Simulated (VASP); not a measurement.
A run of VASP 6.6.1:

The input POSCAR:

```
TiSb2
1.0
   -3.3553281622      3.3553281622      2.8864712006
    3.3553281622     -3.3553281622      2.8864712006
    3.3553281622      3.3553281622     -2.8864712006
Ti Sb
2 4
Direct
    0.2500000000      0.2500000000      0.0000000000
    0.7500000000      0.7500000000      0.0000000000
    0.6517053650      0.1517053650      0.8034107301
    0.1517053650      0.3482946350      0.5000000000
    0.3482946350      0.8482946350      0.1965892699
    0.8482946350      0.6517053650      0.5000000000
```

Contents of INCAR.step1:

```
  PREC = Accurate
  ENCUT = 520
  ISMEAR = -1
  SIGMA = 0.02
  LREAL = False
  LASPH = True
  NELM = 100
  NBANDS = 31
  GGA = PE
  ALGO = Normal
  EDIFF = 1E-4
  LWAVE = True
  LCHARG = False
```

File INCAR.step2:

```
  PREC = Accurate
  ENCUT = 520
  EDIFF = 1E-7
  ISMEAR = -1
  SIGMA = 0.02
  LREAL = False
  LASPH = True
  NELM = 100
  ALGO = Normal
  ISIF = 2
  LWAVE = False
  LCHARG = False
  METAGGA = R2SCAN
  LMIXTAU = True
  NBANDS = 31
  ISTART = 1
```

KPOINTS

```
Automatic mesh
0
Gamma
  4 4 4
```

Potentials or basis: VASP PAW PBE potentials, release 64 (Ti_sv, Sb).

Run with:

```console
$ cat potpaw_PBE.64/Ti_sv/POTCAR potpaw_PBE.64/Sb/POTCAR > POTCAR
$ cp INCAR.step1 INCAR
$ mpirun -np 1 vasp_std > vasp.out
$ cp INCAR.step2 INCAR
$ mpirun -np 1 vasp_std > vasp.out
```

Hardware: 1 thread of Intel(R) Xeon(R) Platinum 8488C (Sapphire Rapids), on a shared host.

Question: Estimate the wall time of this run.

Answer: Wall time 3 min on 1 thread of Intel(R) Xeon(R) Platinum 8488C (Sapphire Rapids), on a shared host, peak memory 0.3 GiB. Counts: scf iterations 11, k points 13.
